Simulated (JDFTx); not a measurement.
**Cu3Pd: equation of state with PBEsol**

The system is Cu3Pd.

```
CELL_PARAMETERS angstrom
3.69000 0.00000 0.00000
0.00000 3.69000 0.00000
0.00000 0.00000 3.69000
ATOMIC_POSITIONS crystal
Pd 0.00000 0.00000 0.00000
Cu 0.50000 0.50000 0.00000
Cu 0.50000 0.00000 0.50000
Cu 0.00000 0.50000 0.50000
```

```yaml
Program: JDFTx 1.7.0 (patched build)
Task: equation of state
Functional: PBEsol
Potentials_or_basis: PseudoDojo-SR-PBEsol-0.4.1-standard with smoothed tails
Cutoff: 1252 eV
Density_cutoff: 10014 eV
k_mesh: 7 × 7 × 7
Occupations: fermi-dirac, width 0.05 eV
Spin: no spin polarisation
Local_potential_set_to_-Z/r_beyond: 6 bohr
Density_cutoff_over_wavefunction_cutoff: 8
Max_SCF_steps: 100
SCF_threshold_on_the_energy: 1e-09 Ha
Solver_of_the_electrons: scf
```

| Property | Result |
| --- | --- |
| Equilibrium volume | 12.20 Å³/atom |
| Bulk modulus | 179 GPa |
| Pressure derivative of the bulk modulus | 5.1 |

Energy against volume, from the lowest point:
| volume (Å³/atom) | energy (meV/atom) |
| --- | --- |
| 11.807 | 6.94 |
| 12.058 | 0.36 |
| 12.310 | 0.00 |
| 12.561 | 5.10 |
| 12.812 | 15.08 |
| 13.063 | 29.30 |
| 13.315 | 47.27 |

Caveat: this set's palladium file may shift the pressure by some GPa.
